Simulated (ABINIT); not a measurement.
SrAlGeH:

```
CELL_PARAMETERS angstrom
4.26579 0.00000 0.00000
-2.13290 3.69428 0.00000
0.00000 0.00000 4.96727
ATOMIC_POSITIONS crystal
Sr 0.33333 0.66667 0.00460
Ge 0.66667 0.33333 0.56130
Al 0.00000 0.00000 0.45805
H 0.00000 0.00000 0.10525
```

The cell comes from a database or a generator and needn't be the stable form of this composition.

| Property | Result |
| --- | --- |
| Program | ABINIT 10.8.3 (patched build) |
| Task | single point |
| Functional | PBE |
| Potentials or basis | JTH PAW PBE v2.0 |
| Cutoff | 680 eV |
| k mesh | 7 × 7 × 6 |
| Occupations | fermi-dirac, width 0.05 eV |
| Spin | no spin polarisation |

On this cell: pressure 0.1 GPa; largest force 0.042 eV/Å; band gap on the k mesh 0.71 eV, indirect (least direct gap 1.36 eV).

The same run follows on a disturbed copy (atoms moved at random, drawn with an rms of 0.05 Å):

```
Sr Ge Al H
1.0
     4.26579    0.00000    0.00000
    -2.13290    3.69428    0.00000
     0.00000    0.00000    4.96727
Sr Ge Al H
1 1 1 1
Direct
  0.34712 0.67804 0.00140
  0.67034 0.33584 0.56116
  0.99609 0.99917 0.45421
  0.98775 0.99032 0.10030
```

What does the disturbed cell give?

The energy moves by +3.7 meV/atom; pressure 0.1 GPa; largest force 0.263 eV/Å; band gap on the k mesh 0.69 eV, indirect (least direct gap 1.30 eV).

Forces in eV/Å, atoms in the order of the input:
```
Sr  -0.179 -0.169 -0.045
Ge  -0.185 -0.089 -0.036
Al   0.231  0.124  0.005
H    0.133  0.134  0.076
```

Stress tensor (GPa, compression positive):
```
 0.24  0.01 -0.15
 0.01  0.09 -0.17
-0.15 -0.17 -0.02
```

Caveats: an odd mesh through Γ misses points on the zone boundary, where band edges often lie.

Of two timed runs behind this (PBE single point; inputs of 4 atoms), the shorter needed 73 s of wall time and the longer 4.3 min, on one thread of Arm Neoverse V2. Launch command: `abinit run.abi > log 2>&1`. The hosts were shared with other jobs, which can slow a run.
